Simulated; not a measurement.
Computed with DFT PBE, scalar-relativistic, plane waves, PAW. Settings: cutoff 420 eV, Γ-centred meshes spaced at most about 0.3 Å⁻¹, and about 0.25 Å⁻¹ or finer for metals (2π included), Gaussian smearing. No spin polarisation in the final relaxations.

All energies are static (0 K, no zero-point motion).

Two forms of Bi2Te2Se were relaxed alike.

A.

```yaml
crystal:
  lattice:
    - [5.47010, 0.00000, 0.00000]
    - [-2.73505, 4.73725, 0.00000]
    - [0.00000, 0.00000, 8.55489]
  atoms:
    - { symbol: Bi, position: [0.00000, 0.00000, 0.68746] }
    - { symbol: Bi, position: [0.00000, 0.00000, 0.31254] }
    - { symbol: Te, position: [0.33333, 0.66667, 0.50000] }
    - { symbol: Te, position: [0.66667, 0.33333, 0.50000] }
    - { symbol: Se, position: [0.00000, 0.00000, 0.00000] }
```

B.

```yaml
crystal:
  lattice:
    - [-2.96879, 2.96879, 4.87316]
    - [2.96879, -2.96879, 4.87316]
    - [2.96879, 2.96879, -4.87316]
  atoms:
    - { symbol: Bi, position: [0.50000, 0.50000, 0.00000] }
    - { symbol: Bi, position: [0.25000, 0.75000, 0.50000] }
    - { symbol: Te, position: [0.93006, 0.43006, 0.50000] }
    - { symbol: Te, position: [0.56994, 0.06994, 0.50000] }
    - { symbol: Se, position: [0.00000, 0.00000, 0.00000] }
```

Question: Which is lower in energy, and by how much?

Answer: B is lower, by 63 meV/atom. A has space group P6/mmm (No. 191), 44.3 Å³/atom and no gap on its mesh; B has space group I-4m2 (No. 119), 34.4 Å³/atom and no gap. Counting Se or Te atoms around Bi (for each partner element, those within 1.25 times its shortest distance or 1.15 times the sum of covalent radii, where it is the nearest in units of that sum or under 1.3; a plus sign parts groups by distance over the sum of covalent radii; a slash parts the counts of unlike sites), A has Bi 1+6 and B has Bi 2/4. The denser one is the lower, and pressure would at first widen the difference. Even the lower one lies +0.23 eV/atom against the reference forms of the elements (uncorrected), so neither is stable at this level. Both come from invented guesses. A third cell relaxed alike, in R-3m (a Materials Project cell), lies 0.53 eV/atom below the lower of the two.

These runs have no spin–orbit coupling, which can matter for Bi and Te. Cells relaxed within their symmetry can be saddle points.

Timing: 3 of the runs behind this (PBE cell relaxation; inputs of 5 atoms) needed 3.2 to 8.2 min of wall time each, on one thread of Arm Neoverse V1. Launch command: `dft run input.yaml --threads 1 --pin off --max-ram 2560MiB --backend cpu --events-out ev --progress --plain --runs-dir out`. The hosts were shared with other jobs. The program was a development build.
